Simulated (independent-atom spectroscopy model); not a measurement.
Peak areas are calculated for a homogeneous solid (computed cross sections, dipole angular factors, TPP-2M paths, tabulated binding energies of the elements, no chemical shifts). The TPP-2M gap parameter is set to 0, which shortens the paths if the solid is an insulator. At this photon energy non-dipole terms are ignored and TPP-2M is extrapolated. Listed are full shells bound by more than 14 eV, with kinetic energy above 150 eV and area above 1 % of the strongest (a doublet is listed only if both partners pass the cuts on binding and kinetic energy, and then whole if its stronger partner passes 1 %); Auger lines and the 2s levels of N, O and F are left out, and shallow levels are bands in real solids. Conditions: photon energy 2984.3 eV, 54.7° between source and analyser; density 6.688 g/cm³.

Task: Which composition gives this spectrum?

```
binding energy (eV)  relative intensity
               16.8                 4.1
               19.3                 2.2
               34.3                 2.3
               42.2                 5.8
               74.1                 4.9
              102.5                20.5
              105.3                14.5
              196.0                25.2
              205.8                13.2
              274.7                11.6
              532.0                37.0
              574.1                28.9
              583.8                15.1
              696.0                28.8
              836.0               100.0
              853.0                70.3
             1128.0                86.9
             1209.0                43.2
             1362.0                30.3
```

In this model the signal per atom, relative to the largest, is 1.00 for the peak at 836.0, 0.289 for the peak at 574.1, 0.123 for the peak at 532.0.

A. La₂CrO₆
B. La₂Cr₃O₄
C. LaCrO₃
D. LaCrO₄

Result: C. Assignments: 16.8 La 5p3/2, 19.3 La 5p1/2, 34.3 La 5s, 42.2 Cr 3p, 74.1 Cr 3s, 102.5 La 4d5/2, 105.3 La 4d3/2, 196.0 La 4p3/2, 205.8 La 4p1/2, 274.7 La 4s, 532.0 O 1s, 574.1 Cr 2p3/2, 583.8 Cr 2p1/2, 696.0 Cr 2s, 836.0 La 3d5/2, 853.0 La 3d3/2, 1128.0 La 3p3/2, 1209.0 La 3p1/2, 1362.0 La 3s. Intensity over signal per atom gives La 100.0/1.00 ≈ 100, Cr 28.9/0.289 ≈ 100, O 37.0/0.123 ≈ 300, in the ratio 1 : 1 : 3.
